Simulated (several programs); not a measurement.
CsI (Fm-3m) from semi-empirical methods to plane-wave DFT

CsI (Fm-3m) from a database of computed structures, relaxed with r2SCAN in the unnamed code, was computed with several methods. The symmetry is Fm-3m (No. 225, cubic); a = 7.786 Å in the conventional setting, 58.99 Å³ an atom. Cs is surrounded by 6 I at 3.89 Å; I is surrounded by 6 Cs at 3.89 Å. Spin-unpolarised throughout; all numbers are computed.

```yaml
crystal:
  lattice:
    - [5.50938, 0.00000, 0.00000]
    - [0.00000, 7.78573, 0.00000]
    - [0.00000, 0.00000, 5.50099]
  atoms:
    - { symbol: Cs, position: [0.00000, 0.00000, 0.25003] }
    - { symbol: Cs, position: [0.50000, 0.50000, 0.74997] }
    - { symbol: I, position: [0.00000, 0.50000, 0.25007] }
    - { symbol: I, position: [0.50000, 0.00000, 0.74993] }
```

Gaps and times are for a single point on this cell; volume and bulk modulus come from each method's own relaxation or energy curve at fixed shape. Times are rough, from shared hosts (AMD EPYC 7R43 64-Core Processor; Arm Neoverse V1; Arm Neoverse V2), and each method has its own mesh and cell size. A star marks a curve whose lowest point is an end point. PM6 (MOPAC), PM7 (MOPAC), GFN2-xTB (tblite) treat a cluster of cells at its zone centre, which samples few k points: where these miss a band edge, the gap comes out too large for that reason alone. Gaps from k meshes are read at a limited set of points (mesh, symmetry points, PBE's band edges), so each method's own least gap may be somewhat smaller. Force fields have no electrons; where one was fitted to this phase, its volume and modulus reflect the fit. xTB and the PM methods were fitted mostly to molecules, and can miss a solid's gap by electronvolts. Minimal bases can be far off for gaps. Times of the plane-wave rungs are withheld (a dash), since they come from other jobs, hosts and meshes; the meshes of hybrids and Hartree-Fock don't converge their gaps to the digits shown. G0W0 is at finite bands, cutoff and mesh. d marks a direct gap, i an indirect one (no mark: not told apart), a dash a value that wasn't computed or didn't pass its checks.

```csv
method,kind,gap (eV),own volume (Å³/atom),bulk modulus (GPa),atoms computed,processor time
PBEsol,semilocal,–,55.70,–,4,–
ffield.eim (LAMMPS),force field,–,–,–,4,–
PM7 (MOPAC),semi-empirical,9.70,–,–,cluster,–
PM6 (MOPAC),semi-empirical,9.30,–,–,cluster,–
GFN2-xTB (tblite),tight binding,7.97,–,–,cluster,–
"light PBE (260 eV, its own mesh)",light plane-wave,3.90 d,–,–,4,3.1 s
PBE/SZV (CP2K),small basis,3.18 d,64.42*,–,4,–
PBE/DZVP (CP2K),small basis,3.89 d,60.81,9,4,–
PBE,semilocal,3.92 d,60.60,8,4,–
LDA,semilocal,3.56 d,–,–,4,–
r2SCAN,semilocal,4.48 d,58.99,10,4,–
PBE/single zeta (GPAW),small basis,3.85 d,–,–,4,–
PBE+SOC,semilocal,3.61 d,–,–,4,–
HSE06,hybrid,4.88 d,–,–,4,–
PBE0,hybrid,5.59 d,–,–,4,–
G0W0@r2SCAN (140 eV screening cutoff),many-body,6.31,–,–,4,–
```

Against HSE06 (4.88 eV) the nearest gap at the points sampled is that of r2SCAN (-0.41 eV) and the farthest that of PM7 (MOPAC) (+4.82 eV). HSE06 is only a yardstick of convenience: for gaps this wide it usually falls short of measured ones, so a larger value can be the better one.

Volumes against r2SCAN's: PBEsol -5.6 %, PBE/DZVP (CP2K) +3.1 %, PBE +2.7 %.

Runs without a result: GFN1-xTB (tblite) (single point), GLLB-SC (GPAW) (single point).

Only the rows marked +SOC include spin-orbit coupling.
